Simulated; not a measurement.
W2O5: checking a database structure before trusting its electric field gradients

The cell is a Materials Project structure (computed, not necessarily an observed phase).

Space group Pmmn:1 (No. 59); a = 4.0341, b = 12.9126, c = 3.8683 Å.

```csv
site,Wyckoff,site symmetry,x,y,z
W,4e,m..,0.5000,0.3489,0.5174
O5,4e,m..,0.0000,0.3169,0.4937
O9,4e,m..,0.5000,0.6540,0.0091
O12,2a,mm2,0.0000,0.0000,0.4848
```

One atom of each set is listed.

The numbers come from a DFT calculation (PBE, plane waves and PAW (field gradients read without the response of the frozen cores, which leaves them typically 4 to 6 % off), scalar-relativistic, collinear spin, 420 eV cutoff, Γ-centred 6×2×6 k-points, Fermi–Dirac smearing 0.02 eV). Start moments as typed (μB): 1 on each W, none on the rest.

**Question.** Do the atoms and the cell lie near the calculated equilibrium?

**Answer.** Not quite. The largest force is 1.2 eV/Å, on atom 1 (W: 6 O at 1.90–2.14 Å), and the pressure is -12.6 GPa. Relaxing the atoms is still advisable, since electric field gradients respond to shifts of a few hundredths of an ångström.

The run behind this (14 atoms in its input) took 58 s of wall time on one thread of Intel Xeon 6975P-C (Granite Rapids), with a peak memory of 0.97 GiB. Command: `dft run input.yaml --threads 1 --pin off --max-ram 3072MiB --backend cpu --events-out ev --progress --plain --runs-dir out`. The host was shared, so the time is rough. The program was a development build.
